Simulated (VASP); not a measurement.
Crystal: AlAs.

```
As Al
1.0
     0.00000    2.83040    2.83040
     2.83040    0.00000    2.83040
     2.83040    2.83040    0.00000
As Al
1 1
Direct
  0.75000 0.75000 0.75000
  0.00000 0.00000 0.00000
```

A sound run:

```yaml
Program: VASP 6.6.1
Task: dielectric tensor
Functional: PBE
Potentials_or_basis: VASP PAW PBE potentials, release 64 (As, Al)
Cutoff: 800 eV
k_mesh: 14 × 14 × 14
Occupations: gaussian, width 0.01 eV
Spin: no spin polarisation
```

It gives band gap on the k mesh 1.44 eV, indirect (least direct gap 2.06 eV).

**Question.** What do these careless settings give instead: cutoff 500 eV in place of 800 eV; k mesh 7 × 7 × 7 in place of 14 × 14 × 14?

**Answer.** Band gap on the k mesh 1.54 eV, indirect (least direct gap 2.06 eV). The run converged, but these numbers show the error of the settings and aren't properties of the crystal.

Run times: of two timed runs behind this (inputs of 2 atoms), the shorter took 64 s of wall time and the longer 10 min, on one MPI rank of Intel Xeon 6975P-C (Granite Rapids). Launch command: `mpirun -np 1 vasp_std > vasp.out`. The hosts were shared with other jobs, which can slow a run.
